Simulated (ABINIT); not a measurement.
Runs of ABINIT 10.8.3 (patched build) on SrC2. The structure is tetragonal, space group I4/mmm (No. 139). Conventional cell: a = 4.114 Å, b = 4.114 Å, c = 6.766 Å, α = 90.00°, β = 90.00°, γ = 90.00°. Sr (site symmetry 4/mmm) has 10 C at 2.79 to 2.97 Å as nearest neighbours. C (site symmetry 4mm) has 1 C at 1.19 Å as nearest neighbours. 

| task | level | potentials or basis | cell | k mesh | cutoff (eV) | cell freedom (optcell) | cutoff smearing ecutsm (Ha) | optimiser (ionmov) | force stop (Ha/bohr) | fine-grid cutoff | gap on the mesh (eV) | pressure (GPa) | relaxed volume (Å³/atom) | largest force (eV/Å) |
| --- | --- | --- | --- | --- | --- | --- | --- | --- | --- | --- | --- | --- | --- | --- |
| relaxation of cell and atoms | LDA | JTH PAW LDA v2.0 | relaxed | 9 × 9 × 9 | 517 | 2 | 0.5 | 2 | 0.0001 | 1034.03 eV | 1.32 | 0.0 | 17.74 | - |
| relaxation of cell and atoms | PBEsol | PseudoDojo NC SR PBEsol v0.4.1 standard | relaxed | 8 × 8 × 8 | 1116 | 2 | 0.5 | 2 | 0.0001 | - | 1.40 | 0.0 | (a) | - |
| band structure | PBEsol | PseudoDojo NC SR PBEsol v0.4.1 standard | as given | 9 × 9 × 9 | 1116 | - | - | - | - | - | 1.84 | 5.2 | - | (b) |
| band structure | LDA | JTH PAW LDA v2.0 | as given | 9 × 9 × 9 | 517 | - | - | - | - | 1034.03 eV | 1.81 | 2.7 | - | 6.21 |
| band structure | TB-mBJ | JTH PAW LDA v2.0 | as given | 9 × 9 × 9 | 626 | - | - | - | - | 1224.51 eV | 3.16 | - | - | - |

Alike in all rows: no spin polarisation; smearing fermi-dirac 0.05 eV.

Q: Fill in the values left out.

A: (a) 18.45; (b) 6.85.

Caveats: the atomic spheres overlap (some runs); forces of over 1 eV/Å show positions far from the minimum, so gaps and moduli don't describe the material at rest (some runs); an odd mesh through Γ misses points on the zone boundary, where band edges often lie (some runs); the constant c of TB-mBJ comes from the pseudo density here, which moves gaps by up to 0.3 eV between sets of potentials (some runs); the PAW data sets were made with another functional, which shifts forces and pressure a little (some runs).

A k mesh can miss the band edges, and the runs leave out spin-orbit coupling on Sr.

Not every run made on this cell is shown here.

Wall time of the runs with 3 atoms in the input: LDA band structure, 23 s; PBEsol band structure, 77 s; LDA cell relaxation, 2.3 min; TB-mBJ band structure, 4.5 min; PBEsol cell relaxation, 8.9 min. They ran on 4 MPI ranks of Arm Neoverse V1 or Arm Neoverse V2. Launch command: `mpirun --bind-to none -np 4 abinit run.abi > log 2>&1`. Each time covers all that its run computed. The hosts were shared with other jobs.
